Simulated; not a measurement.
HfS:

```
Hf S
1.0
     3.38520    0.00000    0.00000
    -1.69260    2.93167    0.00000
     0.00000    0.00000    3.42924
Hf S
1 1
Direct
  0.00000 0.00000 0.00000
  0.66667 0.33333 0.50000
```

The cell comes from a database or a generator and needn't be the stable form of this composition.

Base run:

```yaml
Program: an electronic-structure code
Functional: LDA
Potentials_or_basis: all-electron LAPW, scalar-relativistic
Cutoff: 242 eV (chosen from the basis error)
Basis_error_allowed: 0.001 eV/atom
k_mesh: 9 × 9 × 8
Occupations: fermi-dirac, width 0.05 eV
Spin: no spin polarisation
```

Its results: pressure -7.1 GPa.

Q: The run is repeated on the same cell with these changes: functional from LDA to PBEsol. What comes out?

A: Pressure -3.4 GPa.

PBEsol binds less tightly than LDA, so the same cell stands under more pressure.

Wall times with 2 atoms in the input: PBEsol band structure, 36 s; LDA band structure, 41 s. They ran on one thread of Intel Xeon at 2.7 GHz. This isn't a like-for-like benchmark. The hosts were shared, and the program was a development build.
